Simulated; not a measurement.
# ZrN: strain energy, fitted

ZrN, P6_3/mmc, a = 3.163 Å, c = 5.440 Å. This isn't the usual stable structure of the compound. The program: PBEsol, PAW, 420 eV, Γ-centred 18×18×10 mesh on 4 atoms, Gaussian smearing 0.10 eV; no spin polarisation. Series: strain along c alone, the other axes held, atoms fixed by symmetry; x is the strain in per cent. y is the free energy over the unstrained cell, V0 = 11.785 Å³/atom.

```tsv
x (%)	y (meV/atom)
-4.5	?
-3.0	19.15
-1.5	4.75
0.0	0.00
1.5	4.33
3.0	17.11
4.5	37.73
```

Problem. Fit y = c2 x² + c3 x³ to the other rows, turn c2 into a modulus, and predict the missing energy.

Solution. Least squares on the rows shown. y = 2.0200 x² − 0.035345 x³. In eV per unit strain² c2 is 20.20; this is C33 with relaxed ions (E = ½ C33 V0 ε²): 2 × 20.20 × 160.2 / (11.785) = 549 GPa. The unstrained cell keeps some stress along the strain, worth a slope of -0.08 meV/atom per %, which the form leaves out. At x = -4.5 the fit asked for gives 44.13 meV/atom. The run gave 43.97 meV/atom, so the fit is 0.16 meV/atom too high, within twice the rms miss on the fitted rows (0.08 meV/atom).

Run times: 7 of the runs behind this (PBEsol single point; inputs of 4 atoms) needed 9.1 to 12 s of wall time each (median 9.4 s), on one thread of Arm Neoverse V1. The hosts were shared, so the times are rough. The program was a development build.
